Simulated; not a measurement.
Consider a crystal of Sr₂SnO₄ in space group F-43m (No. 216), with Sr on 4a and 4c; Sn on 4b; O on 16e.

All numbers below come from DFT PBE, scalar-relativistic, plane waves, PAW. Cutoff 420 eV, Γ-centred mesh, Gaussian smearing, no spin polarisation.

Formation energies are uncorrected and refer to the elements' standard structures at the same level (O₂ as a molecule). The references include grey tin.

Question: Which cell and coordinates does it relax to?

Answer:

Space group F-43m (No. 216). a = 8.260 Å, b = 8.260 Å, c = 8.260 Å, α = 90.00°, β = 90.00°, γ = 90.00°
```tsv
atom	site	symmetry	x	y	z
Sr	4a	-43m	0.0000	0.0000	0.0000
Sr	4c	-43m	0.2500	0.2500	0.2500
Sn	4b	-43m	0.5000	0.0000	0.0000
O	16e	.3m	0.1509	0.1509	0.8491
```

Sr on its first site has 4 O at 2.16 Å and 4 Sr at 3.58 Å; Sr on its second site is surrounded by 12 O at 3.51 Å, 4 Sn at 3.58 Å and 4 Sr at 3.58 Å; Sn has 12 O at 3.38 Å and 4 Sr at 3.58 Å; O has 1 Sr at 2.16 Å, 3 O at 2.31 Å, 3 Sn at 3.38 Å, 3 Sr at 3.51 Å and 3 O at 3.53 Å. Another local minimum with the same sites may exist.

Question: And its energy and gap?

Answer: The energy over the elements is +0.07 eV/atom and the gap on the 8×8×8 mesh of the 7-atom cell is 0 eV (a metal). It can't be a ground state, since the elements alone are lower.

The last run used Gaussian smearing of 0.10 eV. The cell is a metal run without spin; a magnetic state may lie lower. Symmetry constrained the relaxation, so the result can be a saddle point. Another cell of Sr2SnO4 relaxed alike, in I4/mmm (a cell as deposited in COD), lies 2.43 eV/atom lower, so this cell isn't the stable form at this level.

Wall times with 7 atoms in the input, where recorded: PBE single point, 4.5 s; PBE cell relaxation (3 runs), 30 to 69 s each. They ran on one thread of Intel Xeon at 2.7 GHz. Launch command: `dft run input.yaml --threads 1 --pin off --max-ram 2560MiB --backend cpu --events-out ev --progress --plain --runs-dir out`. This isn't a like-for-like benchmark. The hosts were shared, so the times are rough. The program was a development build.
